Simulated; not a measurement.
RbCl: from pressures at one cell to lattice constants

```
CELL_PARAMETERS angstrom
3.93597 0.00000 0.00000
0.00000 3.93597 0.00000
0.00000 0.00000 3.93597
ATOMIC_POSITIONS crystal
Rb 0.00000 0.00000 0.00000
Cl 0.50000 0.50000 0.50000
```

Structure from Materials Project entry mp-23299 (possibly hypothetical), not relaxed further.

All-electron LAPW, scalar-relativistic.

Numerical set-up: a Γ-centred 6×6×6 k mesh, Fermi–Dirac smearing of 0.03 eV, basis error target 1 meV/atom, no spin polarisation.

With r²SCAN, a Birch–Murnaghan fit over five volumes gives V0 = 30.40 Å³/atom, B0 = 20.6 GPa and B0′ = 5.06. At the listed cell (30.49 Å³/atom) the functionals give these pressures:

| functional | P (GPa) |
| --- | --- |
| r²SCAN | -0.06 |
| LDA | -2.34 |
| PBEsol | -0.68 |
| PBE | 0.93 |

(1) Taking the stiffness at this cell, B = B0 + B0′P = 20.3 GPa, to hold for all functionals, estimate each one's zero-pressure volume for this shape.

(2) A second PBEsol run at V/V(cell) = 0.96 gives 0.07 GPa. Use both PBEsol points to improve its estimate.

Results:

(1) Murnaghan's form from the cell, V0 = V (1 − B0′P/B)^(−1/B0′), gives PBEsol 29.55, PBE 32.12 Å³/atom, against 30.40 for r²SCAN; in length, PBEsol -0.9 %, PBE +1.8 % from r²SCAN. Each functional's own stiffness differs, by 20 to 30 % at times, and the shifts of volume are uncertain by as much. LDA lies too far from zero pressure for this estimate.

(2) The mean modulus over that step is −ΔP/Δln V = 18 GPa. A Murnaghan curve with the same B0′ through both points has B0 = 20 GPa and V0 = 29.37 Å³/atom, which replaces the first estimate of 29.55.

Run times: 8 timed runs behind this (inputs of 2 atoms) took 3.9 to 12 s of wall time each (median 5 s), on one thread of Arm Neoverse V2 (where recorded). Launch command: `dft run input.yaml --threads 1 --pin off --max-ram 2048MiB --backend cpu --events-out ev --progress --plain --runs-dir out`. Some hosts were shared, and the program was a development build.
